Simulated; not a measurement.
# Straining Ni3Se2

Theory: DFT PBEsol, scalar-relativistic, plane waves, PAW. Settings: 420 eV cutoff, 12×12×12 k-mesh, Gaussian smearing of 0.10 eV, no spin polarisation.

Starting point, cell and atoms relaxed:

```xyz
5
Lattice="2.9681 1.7137 2.3745 -2.9681 1.7137 2.3745 0.0000 -3.4273 2.3745" Properties=species:S:1:pos:R:3 pbc="T T T"
Ni   -0.7339   -2.1561    2.3745
Ni    2.2342    0.4425    2.3745
Ni   -1.5003    1.7137    2.3745
Se    0.0000    0.0000    1.8527
Se    0.0000    0.0000    5.2708
```

Deformation: all cell vectors scaled alike, the atoms relaxed, all within the symmetry that the strain leaves. Energies are extrapolated to zero smearing.

| strain (%) | ΔE (meV/atom) | a (Å) | b (Å) | c (Å) |
| --- | --- | --- | --- | --- |
| -2.0 | 22.3 | 4.086 | 4.086 | 4.086 |
| -1.0 | 5.3 | 4.128 | 4.128 | 4.128 |
| +0.0 | 0.0 | 4.170 | 4.170 | 4.170 |
| +1.0 | 4.9 | 4.211 | 4.211 | 4.211 |
| +2.0 | 18.8 | 4.253 | 4.253 | 4.253 |

(1) What stiffness (1/V) d²E/dε² at zero strain does a cubic fit over all points give?

## Answers

(1) A cubic fit gives (1/V) d²E/dε² = 1137 GPa at zero strain (nine times the bulk modulus at fixed shape).

Wall times with 5 atoms in the input, where recorded: PBEsol single point, 59 s; PBEsol relaxation (4 runs), 3.5 to 3.8 min each. They ran on one thread of Arm Neoverse V2. This isn't a like-for-like benchmark. The hosts were shared, and the program was a development build.
